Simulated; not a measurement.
## CaF2: the effect of functional

Crystal: CaF2.

```
Ca F
1.0
     3.79892    0.00000    0.00000
     0.00000    3.79892    0.00000
     0.00000    0.00000    3.06267
Ca F
1 2
Direct
  0.00000 0.00000 0.50000
  0.50000 0.00000 0.00000
  0.00000 0.50000 0.00000
```

The cell comes from a database or a generator and needn't be the stable form of this composition.

The cell isn't the ideal one: volume scaled by 1.04.

Alike in all runs:

* Program: an electronic-structure code
* Task: single point
* Potentials or basis: all-electron LAPW, scalar-relativistic
* Basis error allowed: 0.002 eV/atom
* k mesh: 7 × 7 × 9
* Occupations: fermi-dirac, width 0.05 eV
* Spin: no spin polarisation

```csv
functional,cutoff,gap on the mesh (eV),pressure (GPa)
LDA,225 eV (chosen from the basis error),?,?
PBEsol,226 eV (chosen from the basis error),5.10,-6.2
r2SCAN,226 eV (chosen from the basis error),5.85,-5.9
```

What does the run with functional LDA give?

gap on the mesh 4.96 eV; pressure -10.2 GPa.

Caveats: an odd mesh through Γ misses points on the zone boundary, where band edges often lie.

Wall times with 3 atoms in the input: LDA single point, 5.3 s; PBEsol single point, 5.5 s; r2SCAN single point, 6.6 s. They ran on 2 threads of Arm Neoverse V1. Each time covers all that its run computed. The hosts were shared, so the times are rough. The program was a development build.
